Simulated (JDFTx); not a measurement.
# ZrO2 (Fm-3m) in JDFTx: a series of runs

Aim: see how the results for ZrO2 move with the level of theory and the settings. Levels: LDA, PBEsol. Tasks: relaxation of cell and atoms.

Program: JDFTx 1.7.0 (patched build). These are calculated values, not measurements. Logs are shortened: lines on timing, memory, paths and dates and some standing lists are left out, and cuts for length are marked. The log counts tension as positive stress, the text compression.

## (1) The structure

It takes space group Fm-3m (No. 225, cubic). Conventional cell: a = 5.090 Å, b = 5.090 Å, c = 5.090 Å, α = 90.00°, β = 90.00°, γ = 90.00°. Zr (site symmetry m-3m) is surrounded by 8 O at 2.20 Å. O (site symmetry -43m) has 4 Zr at 2.20 Å as nearest neighbours.

Measurements of this composition are mostly on another form, of space group No. 14.

## (2) Relaxation of cell and atoms, LDA

The input, ZrO2.in:

```
lattice \
    0.0000000000     2.5450727058     2.5450727058 \
    2.5450727058     0.0000000000     2.5450727058 \
    2.5450727058     2.5450727058     0.0000000000
latt-scale 1.889726124626 1.889726124626 1.889726124626
coords-type Lattice
ion Zr     0.0000000000     0.0000000000     0.0000000000 1
ion O      0.7500000000     0.7500000000     0.7500000000 1
ion O      0.2500000000     0.2500000000     0.2500000000 1

ion-species pseudo/Zr.upf
ion-species pseudo/O.upf
elec-cutoff 42 336
elec-ex-corr lda-PW
kpoint-folding 9 9 9
elec-smearing Fermi 0.0018374661
elec-n-bands 18
electronic-SCF nIterations 100 energyDiffThreshold 1e-09
electronic-minimize nIterations 30 energyDiffThreshold 1e-7
forces-output-coords Cartesian
lattice-minimize nIterations 40 energyDiffThreshold 1e-6

dump-name run.$VAR
dump End Ecomponents EigStats BandEigs Kpoints Forces Stress
```

Potentials or basis: PseudoDojo-SR-LDA-0.4.1-standard.

Command:

```sh
jdftx -c 1 -i ZrO2.in -o ZrO2.out
```

The log of the run:

```text
*************** JDFTx 1.7.0 (patched build) ***************

Input parsed successfully to the following command list (including defaults):
[... the input with its defaults ...]

---------- Setting up symmetries ----------

Found 48 point-group symmetries of the bravais lattice
Found 48 space-group symmetries with basis
Applied RMS atom displacement 0 bohrs to make symmetries exact.

---------- Initializing the Grid ----------
R =
[            0      4.80949      4.80949  ]
[      4.80949            0      4.80949  ]
[      4.80949      4.80949            0  ]
unit cell volume = 222.499
G =
[  -0.653207   0.653207   0.653207  ]
[   0.653207  -0.653207   0.653207  ]
[   0.653207   0.653207  -0.653207  ]
Minimum fftbox size, Smin = [  60  60  60  ]
Chosen fftbox size, S = [  60  60  60  ]

---------- Initializing tighter grid for wavefunction operations ----------
R =
[            0      4.80949      4.80949  ]
[      4.80949            0      4.80949  ]
[      4.80949      4.80949            0  ]
unit cell volume = 222.499
G =
[  -0.653207   0.653207   0.653207  ]
[   0.653207  -0.653207   0.653207  ]
[   0.653207   0.653207  -0.653207  ]
Minimum fftbox size, Smin = [  40  40  40  ]
Chosen fftbox size, S = [  40  40  40  ]

---------- Exchange Correlation functional ----------
Initalized Slater LDA exchange.
Initalized Perdew-Wang LDA correlation.

---------- Setting up pseudopotentials ----------
Width of ionic core gaussian charges (only for fluid interactions / plotting) set to 0

Reading pseudopotential file 'pseudo/Zr.upf':
  'Zr' pseudopotential, 'SLA  PW   NOGX NOGC' functional
  Generated using ONCVPSP code by D. R. Hamann
  12 valence electrons, 4 orbitals, 6 projectors, 1001 radial grid points, with lMax = 2
    4S    l: 0   occupation:  2.0   eigenvalue: -2.003503
    4P    l: 1   occupation:  6.0   eigenvalue: -1.194547
    4D    l: 2   occupation:  2.0   eigenvalue: -0.137253
    5S    l: 0   occupation:  2.0   eigenvalue: -0.168643
  Core radius for overlap checks: 1.48 bohrs.

Reading pseudopotential file 'pseudo/O.upf':
  'O' pseudopotential, 'SLA  PW   NOGX NOGC' functional
  Generated using ONCVPSP code by D. R. Hamann
  6 valence electrons, 2 orbitals, 5 projectors, 926 radial grid points, with lMax = 2
    2S    l: 0   occupation:  2.0   eigenvalue: -0.872925
    2P    l: 1   occupation:  4.0   eigenvalue: -0.338004
  Core radius for overlap checks: 1.39 bohrs.

Initialized 2 species with 3 total atoms.

Folded 1 k-points by 9x9x9 to 729 k-points.

---------- Setting up k-points, bands, fillings ----------
Reduced to 35 k-points under symmetry.
Computing the number of bands and number of electrons
Calculating initial fillings.
nElectrons:  24.000000   nBands: 18   nStates: 35

----- Setting up reduced wavefunction bases (one per k-point) -----
average nbasis = 2892.405 , ideal nbasis = 2892.645

---------- Setting up ewald sum ----------
Optimum gaussian width for ewald sums = 2.041649 bohr.
Real space sum over 1331 unit cells with max indices [  5  5  5  ]
Reciprocal space sum over 3375 terms with max indices [  7  7  7  ]

---------- Allocating electronic variables ----------
Initializing wave functions:  linear combination of atomic orbitals
Zr pseudo-atom occupations:   s ( 2 2 )  p ( 6 )  d ( 2 )
O pseudo-atom occupations:   s ( 2 )  p ( 4 )
	FillingsUpdate:  mu: +0.619822059  nElectrons: 24.000000
LCAOMinimize: Iter:   0  F: -79.3812657697304900  |grad|_K:  1.027e-02  alpha:  1.000e+00
	FillingsUpdate:  mu: +0.590843965  nElectrons: 24.000000
LCAOMinimize: Iter:   1  F: -79.5224844481799096  |grad|_K:  8.384e-03  alpha:  1.108e-01  linmin: -2.919e-01  cgtest:  9.087e-01
LCAOMinimize: Encountered beta<0, resetting CG.
[... 19 lines of inner loops ...]
	FillingsUpdate:  mu: +0.524103543  nElectrons: 24.000000
LCAOMinimize: Iter:   8  F: -79.7145778844402031  |grad|_K:  9.034e-09  alpha:  3.278e-01  linmin:  1.726e-03  cgtest:  1.605e-01
LCAOMinimize: Encountered beta<0, resetting CG.
LCAOMinimize: Converged (|Delta F|<1.000000e-06 for 2 iters).

--------- Lattice Minimization ---------

-------- Electronic minimization -----------
Will mix electronic density at each iteration.
	FillingsUpdate:  mu: +0.524103543  nElectrons: 24.000000
	FillingsUpdate:  mu: +0.514204762  nElectrons: 24.000000
SCF: Cycle:  0   F: -79.792576283689272   dF: -7.800e-02   |Residual|: 2.038e-01   |deigs|: 2.043e-02
	FillingsUpdate:  mu: +0.476821296  nElectrons: 24.000000
SCF: Cycle:  1   F: -79.818292839749432   dF: -2.572e-02   |Residual|: 4.398e-02   |deigs|: 2.512e-02
	FillingsUpdate:  mu: +0.485344047  nElectrons: 24.000000
SCF: Cycle:  2   F: -79.821294814312523   dF: -3.002e-03   |Residual|: 2.243e-02   |deigs|: 8.174e-03
	FillingsUpdate:  mu: +0.484386129  nElectrons: 24.000000
SCF: Cycle:  3   F: -79.821383907379442   dF: -8.909e-05   |Residual|: 3.837e-03   |deigs|: 3.020e-03
	FillingsUpdate:  mu: +0.484033233  nElectrons: 24.000000
SCF: Cycle:  4   F: -79.821384902841658   dF: -9.955e-07   |Residual|: 1.730e-03   |deigs|: 5.479e-04
	FillingsUpdate:  mu: +0.484350788  nElectrons: 24.000000
SCF: Cycle:  5   F: -79.821388356808768   dF: -3.454e-06   |Residual|: 4.016e-04   |deigs|: 1.743e-04
	FillingsUpdate:  mu: +0.484457562  nElectrons: 24.000000
SCF: Cycle:  6   F: -79.821388490824233   dF: -1.340e-07   |Residual|: 2.730e-04   |deigs|: 6.378e-05
	FillingsUpdate:  mu: +0.484423428  nElectrons: 24.000000
SCF: Cycle:  7   F: -79.821388546126542   dF: -5.530e-08   |Residual|: 9.389e-05   |deigs|: 2.954e-05
	FillingsUpdate:  mu: +0.484409438  nElectrons: 24.000000
SCF: Cycle:  8   F: -79.821388553971730   dF: -7.845e-09   |Residual|: 9.336e-06   |deigs|: 2.192e-05
	FillingsUpdate:  mu: +0.484407959  nElectrons: 24.000000
SCF: Cycle:  9   F: -79.821388554122422   dF: -1.507e-10   |Residual|: 1.608e-05   |deigs|: 1.806e-05
	FillingsUpdate:  mu: +0.484410278  nElectrons: 24.000000
SCF: Cycle: 10   F: -79.821388554349227   dF: -2.268e-10   |Residual|: 4.338e-06   |deigs|: 1.706e-05
SCF: Converged (|Delta E|<1.000000e-09 for 2 iters).

Setting wave functions to eigenvectors of Hamiltonian
# Lattice vectors:
R =
[            0      4.80949      4.80949  ]
[      4.80949            0      4.80949  ]
[      4.80949      4.80949            0  ]
unit cell volume = 222.499

# Strain tensor in Cartesian coordinates:
[            0            0            0  ]
[            0            0            0  ]
[            0            0            0  ]

# Stress tensor in Cartesian coordinates [Eh/a0^3]:
[  0.000333184            0            0  ]
[            0  0.000333184            0  ]
[            0            0  0.000333184  ]

# Ionic positions in lattice coordinates:
ion Zr   0.000000000000000   0.000000000000000   0.000000000000000 1
ion O   0.750000000000000   0.750000000000000   0.750000000000000 1
ion O   0.250000000000000   0.250000000000000   0.250000000000000 1

# Forces in Cartesian coordinates:
force Zr  -0.000000000000000  -0.000000000000000   0.000000000000000 1
force O   0.000000000000000   0.000000000000000   0.000000000000000 1
force O  -0.000000000000000   0.000000000000000  -0.000000000000000 1

# Energy components:
   Eewald =      -67.5616558128547240
       EH =       13.3577800801564699
     Eloc =      -47.8224193901599861
      Enl =       -0.1026083956572364
      Exc =      -18.2988760443875123
 Exc_core =        4.1073924320952280
       KE =       36.4989985764585469
-------------------------------------
     Etot =      -79.8213885543492268
       TS =        0.0000000000000021
-------------------------------------
        F =      -79.8213885543492268

LatticeMinimize: Iter:   0  F: -79.821388554349227  |grad|_K:  2.119e-02

#--- Lowdin population analysis ---
# oxidation-state Zr +1.446
# oxidation-state O -0.677 -0.677

-------- Electronic minimization -----------
Will mix electronic density at each iteration.
	FillingsUpdate:  mu: +0.484410278  nElectrons: 24.000000
	FillingsUpdate:  mu: +0.487479933  nElectrons: 24.000000
SCF: Cycle:  0   F: -79.821792328090368   dF: -3.118e-06   |Residual|: 3.162e-03   |deigs|: 9.390e-05
	FillingsUpdate:  mu: +0.488240267  nElectrons: 24.000000
SCF: Cycle:  1   F: -79.821803504349788   dF: -1.118e-05   |Residual|: 8.349e-04   |deigs|: 4.564e-04
	FillingsUpdate:  mu: +0.488070637  nElectrons: 24.000000
SCF: Cycle:  2   F: -79.821804402159415   dF: -8.978e-07   |Residual|: 1.780e-04   |deigs|: 9.517e-05
	FillingsUpdate:  mu: +0.488044859  nElectrons: 24.000000
SCF: Cycle:  3   F: -79.821804419044554   dF: -1.689e-08   |Residual|: 4.786e-05   |deigs|: 2.291e-05
	FillingsUpdate:  mu: +0.488051232  nElectrons: 24.000000
SCF: Cycle:  4   F: -79.821804421739685   dF: -2.695e-09   |Residual|: 1.459e-05   |deigs|: 1.194e-05
	FillingsUpdate:  mu: +0.488055043  nElectrons: 24.000000
SCF: Cycle:  5   F: -79.821804421972260   dF: -2.326e-10   |Residual|: 9.414e-06   |deigs|: 9.600e-06
	FillingsUpdate:  mu: +0.488053609  nElectrons: 24.000000
SCF: Cycle:  6   F: -79.821804422122995   dF: -1.507e-10   |Residual|: 3.615e-06   |deigs|: 1.010e-05
SCF: Converged (|Delta E|<1.000000e-09 for 2 iters).

Setting wave functions to eigenvectors of Hamiltonian
# Lattice vectors:
R =
[            0      4.79978      4.79978  ]
[      4.79978            0      4.79978  ]
[      4.79978      4.79978            0  ]
unit cell volume = 221.154

# Strain tensor in Cartesian coordinates:
[  -0.00201895            0            0  ]
[            0  -0.00201895            0  ]
[            0            0  -0.00201895  ]

# Stress tensor in Cartesian coordinates [Eh/a0^3]:
[  0.000285009            0            0  ]
[            0  0.000285009            0  ]
[            0            0  0.000285009  ]

# Ionic positions in lattice coordinates:
ion Zr   0.000000000000000   0.000000000000000  -0.000000000000000 1
ion O   0.750000000000000   0.750000000000000   0.750000000000000 1
ion O   0.250000000000000   0.250000000000000   0.250000000000000 1

# Forces in Cartesian coordinates:
force Zr  -0.000000000000000   0.000000000000000  -0.000000000000000 1
force O  -0.000000000000000   0.000000000000000   0.000000000000000 1
force O   0.000000000000000  -0.000000000000000  -0.000000000000000 1

# Energy components:
   Eewald =      -67.6983355034237775
       EH =       13.3101964368643397
     Eloc =      -47.6537262849419321
      Enl =       -0.1068918444493101
      Exc =      -18.3068628192891687
 Exc_core =        4.1073924378647373
       KE =       36.5264231552521181
-------------------------------------
     Etot =      -79.8218044221229945
       TS =        0.0000000000000021
-------------------------------------
        F =      -79.8218044221229945

LatticeMinimize: Iter:   1  F: -79.821804422122995  |grad|_K:  1.802e-02  alpha:  1.000e+00  linmin: -1.000e+00

#--- Lowdin population analysis ---
# oxidation-state Zr +1.442
# oxidation-state O -0.675 -0.675
[... 139 lines left out ...]
-------- Electronic minimization -----------
Will mix electronic density at each iteration.
	FillingsUpdate:  mu: +0.508252063  nElectrons: 24.000000
	FillingsUpdate:  mu: +0.508245538  nElectrons: 24.000000
SCF: Cycle:  0   F: -79.822858679626279   dF: -5.286e-12   |Residual|: 1.702e-06   |deigs|: 2.145e-09
	FillingsUpdate:  mu: +0.508245085  nElectrons: 24.000000
SCF: Cycle:  1   F: -79.822858679677026   dF: -5.075e-11   |Residual|: 3.042e-06   |deigs|: 2.808e-07
SCF: Converged (|Delta E|<1.000000e-09 for 2 iters).

Setting wave functions to eigenvectors of Hamiltonian
# Lattice vectors:
R =
[            0      4.74719      4.74719  ]
[      4.74719            0      4.74719  ]
[      4.74719      4.74719            0  ]
unit cell volume = 213.963

# Strain tensor in Cartesian coordinates:
[   -0.0129538            0            0  ]
[            0   -0.0129538            0  ]
[            0            0   -0.0129538  ]

# Stress tensor in Cartesian coordinates [Eh/a0^3]:
[ -3.02042e-08            0            0  ]
[            0 -3.02042e-08            0  ]
[            0            0 -3.02042e-08  ]

# Ionic positions in lattice coordinates:
ion Zr  -0.000000000000000  -0.000000000000000   0.000000000000000 1
ion O   0.750000000000000   0.750000000000000   0.750000000000000 1
ion O   0.250000000000000   0.250000000000000   0.250000000000000 1

# Forces in Cartesian coordinates:
force Zr  -0.000000000000000  -0.000000000000000   0.000000000000000 1
force O   0.000000000000000  -0.000000000000000  -0.000000000000000 1
force O  -0.000000000000000  -0.000000000000000   0.000000000000000 1

# Energy components:
   Eewald =      -68.4483231046776837
       EH =       13.0524225564741716
     Eloc =      -46.7330711612174881
      Enl =       -0.1304858502603196
      Exc =      -18.3512944744076307
 Exc_core =        4.1073924546063818
       KE =       36.6805008998055229
-------------------------------------
     Etot =      -79.8228586796770259
       TS =        0.0000000000000020
-------------------------------------
        F =      -79.8228586796770259

LatticeMinimize: Iter:   4  F: -79.822858679677026  |grad|_K:  1.847e-06  alpha:  1.000e+00  linmin: -1.000e+00
LatticeMinimize: Converged (|Delta F|<1.000000e-06 for 2 iters).

#--- Lowdin population analysis ---
# oxidation-state Zr +1.420
# oxidation-state O -0.665 -0.665

Dumping 'run.eigStats' ...
	eMin: -1.293487 at state 0 ( [ +0.000000 +0.000000 +0.000000 ] spin 0 )
	HOMO: +0.457621 at state 24 ( [ +0.000000 +0.444444 -0.444444 ] spin 0 )
	mu  : +0.508245
	LUMO: +0.582970 at state 0 ( [ +0.000000 +0.000000 +0.000000 ] spin 0 )
	eMax: +0.950197 at state 24 ( [ +0.000000 +0.444444 -0.444444 ] spin 0 )
	HOMO-LUMO gap: +0.125349
	Optical gap  : +0.143825 at state 0 ( [ +0.000000 +0.000000 +0.000000 ] spin 0 )
Done!
[note: mu as printed may lie anywhere between the filled and the empty levels]
```

Run time: 3.5 min. Hardware: 1 thread of Arm Neoverse V1, shared host; peak memory 0.15 GiB.

What came out:

```yaml
Free_energy: -2172.0906 eV
Relaxed_volume: 10.57 Å³/atom
Relaxed_cell: a = 3.553 Å, b = 3.553 Å, c = 3.553 Å, α = 60.00°, β = 60.00°, γ = 60.00°
Space_group_after_relaxing_to_0.05_Å: Fm-3m (No. 225)
Energy_gained_by_relaxing: 13.3 meV/atom
Ionic_steps: 5
Pressure_after_relaxing: 0.0 GPa
Band_gap_on_the_k_mesh: 3.41 eV, indirect (least direct gap 3.91 eV)
Loewdin_charges: Zr +1.42; O -0.67 e
```

Step by step:
```tsv
step	energy change (eV)	largest force (eV/Å)	pressure (GPa)	volume (Å³)
1	0.0000	0.0000	-9.80	32.97
2	-0.0113	0.0000	-8.39	32.77
3	-0.0400	0.0000	0.17	31.69
4	-0.0400	0.0000	0.00	31.71
5	-0.0400	0.0000	0.00	31.71
```

Final structure:
```
Zr O
1.0
     0.00000    2.51210    2.51210
     2.51210    0.00000    2.51210
     2.51210    2.51210    0.00000
Zr O
1 2
Direct
  0.00000 0.00000 0.00000
  0.75000 0.75000 0.75000
  0.25000 0.25000 0.25000
```

Caveat: an odd mesh through Γ misses points on the zone boundary, where band edges often lie.

## (3) Relaxation of cell and atoms, PBEsol

Changes to ZrO2.in since step 2:

```diff
@@ -13,3 +13,3 @@
 elec-cutoff 42 336
-elec-ex-corr lda-PW
+elec-ex-corr gga-PBEsol
 kpoint-folding 9 9 9
@@ -23,2 +23,2 @@
 dump-name run.$VAR
-dump End Ecomponents EigStats BandEigs Kpoints Forces Stress
+dump End Ecomponents EigStats BandEigs Kpoints Forces Stress ElecDensity Dtot KEdensity
```

Potentials or basis: PseudoDojo-SR-PBEsol-0.4.1-standard.

Command:

```sh
jdftx -c 1 -i ZrO2.in -o ZrO2.out
```

Wall time 3.5 min (1 thread of Arm Neoverse V1, shared host); peak memory 0.16 GiB.

It converged, with:

```yaml
Free_energy: -2165.6326 eV
Relaxed_volume: 10.81 Å³/atom
Relaxed_cell: a = 3.579 Å, b = 3.579 Å, c = 3.579 Å, α = 60.00°, β = 60.00°, γ = 60.00°
Space_group_after_relaxing_to_0.05_Å: Fm-3m (No. 225)
Energy_gained_by_relaxing: 2.4 meV/atom
Ionic_steps: 5
Pressure_after_relaxing: 0.0 GPa
Band_gap_on_the_k_mesh: 3.39 eV, indirect (least direct gap 3.88 eV)
Loewdin_charges: Zr +1.44; O -0.67 e
```

Step by step:
```
step  energy change (eV)  largest force (eV/Å)  pressure (GPa)  volume (Å³)
   1              0.0000                0.0000           -4.15        32.97
   2             -0.0020                0.0000           -3.54        32.89
   3             -0.0072                0.0000           -0.04        32.43
   4             -0.0072                0.0000            0.00        32.42
   5             -0.0072                0.0000            0.00        32.42
```

Final structure:
```
Zr O
1.0
     0.00000    2.53084    2.53084
     2.53084    0.00000    2.53084
     2.53084    2.53084    0.00000
Zr O
1 2
Direct
  0.00000 0.00000 0.00000
  0.75000 0.75000 0.75000
  0.25000 0.25000 0.25000
```

Levels at points of the mesh, in eV from the valence-band top:
```tsv
k point	band 10	band 11	band 12	band 13	band 14
(0.00, 0.00, 0.00)	-0.49	-0.49	-0.49	3.39	3.39
```

Caveat: an odd mesh through Γ misses points on the zone boundary, where band edges often lie.
